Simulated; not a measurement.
## What is wrong with this input? (Ti3C2)

Intended: Ti3C2, PBE, plane waves and PAW. The input:

```yaml
crystal:
  lattice:
    - [3.0666049652, 0.0, 0.0]
    - [-1.5333024826, 2.6557578032, 0.0]
    - [0.0, 0.0, 15.11715007]
  atoms:
    - { symbol: Ti, position: [0.3333333333, 0.6666666667, 0.84387771] }
    - { symbol: Ti, position: [0.6666666667, 0.3333333333, 0.34387771] }
    - { symbol: Ti, position: [0.6666666667, 0.3333333333, 0.15612229] }
    - { symbol: Ti, position: [0.3333333333, 0.6666666667, 0.65612229] }
    - { symbol: Ti, position: [0.0, 0.0, 0.0] }
    - { symbol: Ti, position: [0.0, 0.0, 0.5] }
    - { symbol: C, position: [0.6666666667, 0.3333333333, 0.91410376] }
    - { symbol: C, position: [0.3333333333, 0.6666666667, 0.41410376] }
    - { symbol: C, position: [0.6666666667, 0.3333333333, 0.58589624] }
    - { symbol: C, position: [0.3333333333, 0.6666666667, 0.08589624] }
basis:
  ecutwfc: 420
kpoints:
  mp_grid: { grid: [1, 1, 1] }
hamiltonian:
  xc: pbe
scf:
  occupations: { method: gaussian, width: 0.1 }
output:
  forces: true
  stress: true
  eigenvalues: true
```

Command:

```bash
dft run input.yaml --threads 2 --pin off --max-ram 5120MiB --backend cpu --events-out ev --progress --plain --runs-dir out
```

The program printed (HF is the Harris–Foulkes energy, dr2 the density residual in eV):

```text
Pseudopotential: Ti, paw, valence charge 12, recommended cutoff 420 eV (normal)
Pseudopotential: C, paw, valence charge 4, recommended cutoff 420 eV (normal)
Crystal: 10 atoms, lattice volume = 123.116 Å³
Basis set: ecut = 420 eV, 2379 PW (Γ), exchange–correlation on 48×48×216 points (8 copies of the dense FFT grid, shifted against one another)
Bands: 54, of which v1, the nominal top of the filled ones, is band 44 counted from 1 (43 counted from 0)
Symmetry: 24 space group operations
Space group: P63/mmc (ITA 194), of the structure as read, at distance tolerance 5.0e-5 Å
k-points: 1
Initial density: superposition of atomic densities, corrected by the library's trained network
SCF iter   1: HF=-16004.124533 eV  Δρ=7.16e-2  dr2=1.71e1
SCF iter   2: HF=-16003.116577 eV  Δρ=3.93e-2  dr2=4.33e0
SCF iter   3: HF=-16002.646003 eV  Δρ=2.02e-2  dr2=2.00e0
SCF iter   4: HF=-16002.361503 eV  Δρ=6.51e-3  dr2=1.33e-1
   ...
SCF iter   8: HF=-16002.316575 eV  Δρ=9.94e-5  dr2=8.21e-6
SCF iter   9: HF=-16002.316555 eV  Δρ=2.72e-5  dr2=7.38e-7
SCF iter  10: F=-16002.316555 eV  HF=-16002.316555 eV  Δρ=7.47e-6  dr2=3.78e-8
SCF 1 converged in 10 iterations: F = -16002.316555 eV  dr2 = 3.78e-8
SCF converged after 10 iterations
Free energy (F): -16002.316555 eV
E sigma→0 (E₀):  -16002.214401 eV
Entropy (-TS):   -0.204309 eV (-20.431 meV/atom)
Fermi energy:    13.854708 eV
--- Forces (eV/Å), atoms counted from 1 ---
  atom   1  Ti    -0.00000000     0.00000000     7.25677062
  atom   2  Ti    -0.00000000    -0.00000000     7.25677062
  atom   3  Ti     0.00000000    -0.00000000    -7.25677062
  atom   4  Ti     0.00000000     0.00000000    -7.25677062
  atom   5  Ti    -0.00000000     0.00000000     0.00000000
  atom   6  Ti     0.00000000     0.00000000    -0.00000000
  atom   7  C      0.00000000    -0.00000000    -6.04862235
  atom   8  C      0.00000000     0.00000000    -6.04862235
  atom   9  C     -0.00000000     0.00000000     6.04862235
  atom  10  C     -0.00000000     0.00000000     6.04862235
--- Stress (GPa, compression-positive) ---
       27.694453       0.000000      -0.000000
        0.000000      27.694453      -0.000000
       -0.000000      -0.000000     -15.021864
  P = ⅓ Tr σ = 13.4557 GPa (134.557 kbar)
```

**Question.** What is the cause?
A. A smearing wider than the gap allows
B. An atom left out of the cell, with fixed occupations
C. Lattice vectors in bohr read as angstrom
D. One k-point for a metal
E. Plain mixing at a large step in a long cell

**Answer.** D. One point can't sample a Fermi surface. The cure is a converged mesh.

The change to the input:

```diff
 kpoints:
-  mp_grid: { grid: [1, 1, 1] }
+  mp_grid: { grid: [12, 12, 4] }
```

Result of the mended run: a pressure of 0.72 GPa, a largest force of 0.039 eV/Å, no gap. The faulty run's energy lay 660 meV per atom higher.

Time of the mended run: 22 s on 2 threads of Intel(R) Xeon(R) Processor @ 2.70GHz (shared host), peak memory 0.64 GiB.